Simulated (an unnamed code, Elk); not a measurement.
**Core levels of LaTe**

```xyz
2
Lattice="0.0000 3.2471 3.2471 3.2471 0.0000 3.2471 3.2471 3.2471 0.0000" Properties=species:S:1:pos:R:3 pbc="T T T"
La    0.0000    0.0000    0.0000
Te    3.2471    3.2471    3.2471
```

Atoms are numbered in the order listed.

Structure from Materials Project entry mp-1560 (possibly hypothetical), not relaxed further.

Computed with DFT, PBE, all-electron APW+lo, Dirac cores, scalar-relativistic bands (Elk 11.2.3 with local patches).

Settings: a Γ-centred 9×9×9 k mesh, Fermi–Dirac smearing of 0.0272 eV, R·Kmax = 8 on the mean sphere radius, lmax = 10, no spin polarisation; local orbitals for empty d or f shells were added to the species files; the unnamed code's LAPW agrees with Elk's plain run of this crystal in finding no gap (where the two part, Elk's levels and gaps are left out).

Levels are Kohn–Sham eigenvalues in eV below the Fermi level. Cores are solved by the Dirac equation on point nuclei, without Breit or QED terms; the bands are scalar-relativistic. These are initial-state values: measured binding energies are usually larger (except deep s levels of the heaviest atoms), while splittings and shifts carry over better.

Te2 (sphere radius 2.60 bohr, 50.10 e inside): 1s 31602.8, 2s 4841.2, 2p1/2 4535.4, 2p3/2 4260.9, 3s 960.05, 3p1/2 834.36, 3p3/2 783.20, 3d3/2 561.59, 3d5/2 550.89, 4s 160.00, 4p1/2 116.82, 4p3/2 107.11

List the core levels of La1.

1s 38714.2, 2s 6155.5, 2p1/2 5804.6, 2p3/2 5391.5, 3s 1311.83, 3p1/2 1163.99, 3p3/2 1083.46, 3d3/2 824.66, 3d5/2 807.43, 4s 260.18, 4p1/2 205.80, 4p3/2 188.69, 4d3/2 99.59, 4d5/2 96.62.

What are the spin–orbit splittings of the core shells of La1?

2p 413.1 eV, 3p 80.5 eV, 3d 17.2 eV, 4p 17.1 eV, 4d 3.0 eV.

Wall times with 2 atoms in the input: unnamed code, 16 s on one thread (processor not recorded). The times give a sense of scale. Some hosts were shared, so the times are rough. The unnamed code was a development build.
